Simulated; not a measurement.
## A series in space group Fm-3m

All 4 crystals share space group Fm-3m (No. 225) and the same kinds of sites, 3 atoms in the primitive cell. They are database entries and needn't be the stable phases. The set is a selection: crystals with an unstable lattice, a very soft shear in a metal or doubtful stress slopes were left out. Cells are relaxed by PAW under the functional.

Quantity: elastic moduli (Hill averages, relaxed ions; θ_D from sound speeds over directions). Level: r²SCAN, all-electron LAPW, scalar-relativistic.

| crystal | cell (conventional) | k mesh | smearing (eV) |
| --- | --- | --- | --- |
| Be₂C | a = 4.321 Å | 8×8×8 | none |
| Mg₂Si | a = 6.338 Å | 6×6×6 | none |
| Mg₂Sn | a = 6.762 Å | 8×8×8 | none |
| ZrO₂ | a = 5.089 Å | 8×8×8 | none |

Question: Rank them by ν, lowest first.
A. Be₂C
B. Mg₂Si
C. Mg₂Sn
D. ZrO₂

Answer: A (0.078), B (0.161), C (0.187), D (0.304).

All values:

```csv
crystal,B (GPa),G (GPa),C11 (GPa),C44 (GPa),ν,θ_D (K)
Be₂C,207,243,606,211,0.078,1700
Mg₂Si,58.2,50.9,128,50.0,0.161,597
Mg₂Sn,46.0,36.4,88.4,39.9,0.187,353
ZrO₂,256,116,564,70.3,0.304,624
```

Keep in mind: the gap is tiny at this level, and band order or a closed gap can change these values (Mg₂Sn); this form is stable only when hot or under pressure; cold crystals distort or take another structure (ZrO₂).

Timing: 4 timed runs behind this (r2SCAN elastic-constant; inputs of 3 atoms) needed 32 s to 2.5 min of wall time each, on 2 threads of Arm Neoverse V1. Launch command: `dft run input.yaml --threads 2 --pin off --max-ram 5120MiB --backend cpu --events-out ev --progress --plain --runs-dir out`. The hosts were shared, so the times are rough. The program was a development build.
